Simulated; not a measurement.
## La2TeI2: what a change of scf.occupations, scf.max_iter does

Computed with a plane-wave PAW code (scalar-relativistic, PAW set soft_2): PBE, no spin polarisation, 420 eV cutoff, k-mesh 3×2×3 shifted by half a step. These are the settings of the reference run.

Cell:

```
cell
1.0
     6.8472   -3.9532    0.0000
     2.2824   -1.3177  -11.7646
     9.1295    7.9064    0.0000
I La Te
10 10 5
Direct
  0.2738 0.1785 0.0000
  0.6738 0.1785 0.2000
  0.0738 0.1785 0.4000
  0.4738 0.1785 0.6000
  0.8738 0.1785 0.8000
  0.7262 0.8215 0.0000
  0.1262 0.8215 0.2000
  0.5262 0.8215 0.4000
  0.9262 0.8215 0.6000
  0.3262 0.8215 0.8000
  0.1169 0.6494 0.0000
  0.5169 0.6494 0.2000
  0.9169 0.6494 0.4000
  0.3169 0.6494 0.6000
  0.7169 0.6494 0.8000
  0.8831 0.3506 0.0000
  0.2831 0.3506 0.2000
  0.6831 0.3506 0.4000
  0.0831 0.3506 0.6000
  0.4831 0.3506 0.8000
  0.5000 0.5000 0.0000
  0.9000 0.5000 0.2000
  0.3000 0.5000 0.4000
  0.7000 0.5000 0.6000
  0.1000 0.5000 0.8000
```

The reference run of this cell is solved again as a single point with these keys changed:

| key | reference run | changed run |
| --- | --- | --- |
| scf.occupations | {method: gaussian, width: 0.05} | not typed |
| scf.max_iter | not typed | 80 |

Task: Does this change matter?

Result: It is refused before the calculation starts. Message: Error: YAML parse error: `scf.occupations.method` is required: fixed only where the cell keeps a band gap throughout the run, explicit beside scf.occupations.values (under evaluate: without them), else a smearing such as fermi_dirac (scf.occupations.width is optional; its entry in the input reference gives the default)
